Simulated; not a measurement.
# InGa₃N₄: moving In off its site

InGa₃N₄, P3m1, a = 3.264 Å, c = 10.713 Å. The structure is a Materials Project entry; whether it is the stable form wasn't checked. The program: PBEsol, PAW, 420 eV, Γ-centred 12×12×4 mesh on 8 atoms, Gaussian smearing 0.05 eV; no spin polarisation.

```xyz
8
Lattice="3.2640 0.0000 0.0000 -1.6320 2.8267 0.0000 0.0000 0.0000 10.7134" Properties=species:S:1:pos:R:3 pbc="T T T"
In    0.0000    0.0000   10.6905
Ga    1.6320    0.9422    2.7787
Ga    1.6320    0.9422    7.9067
Ga    0.0000    0.0000    5.3412
N     1.6320    0.9422    0.8553
N     1.6320    0.9422    5.9577
N     0.0000    0.0000    3.3930
N     0.0000    0.0000    8.5211
```

Atom 1 (In) moves by x along the unit vector (0.000, -0.906, 0.422), with its periodic images; all else is held. y is the free energy of the cell over the start, F the force along the path summed over the moved atoms.

```
 x (Å) y (meV) F (eV/Å)
-0.200        ?         ?
-0.150    132.6      1.58
-0.100     63.3      1.17
-0.050     17.0      0.66
 0.000      0.0      0.00
 0.050     19.8     -0.82
 0.100     85.3     -1.84
 0.150    207.6     -3.09
 0.175    293.9     -3.83
 0.200    399.5     -4.64
```

Problem. Fit y = c2 x² + c3 x³ + c4 x⁴ to the energies of the other rows, give the force constant, and predict energy and force of the missing row.

Solution. Least squares on the rows shown. y = 7304.2 x² + 11108 x³ + 11490 x⁴. The force constant is 2 c2 = 14.6 eV/Å² (for all images moving together, not for a lone atom). The force −dy/dx at the missing row is 1.96 eV/Å (computed 1.89). At x = -0.200 the fit asked for gives 221.7 meV. The run gave 219.8 meV, so the fit is 1.9 meV too high, a small miss on the scale of the series.

Timing: 10 of the runs behind this (PBEsol single point; inputs of 8 atoms) took 10 to 21 s of wall time each (median 11 s), on 2 threads of AMD EPYC 9R45 (Zen 5) or Arm Neoverse V1. Launch command: `dft run input.yaml --threads 2 --pin off --max-ram 5120MiB --backend cpu --events-out ev --progress --plain --runs-dir out`. The hosts were shared, so the times are rough. The program was a development build.
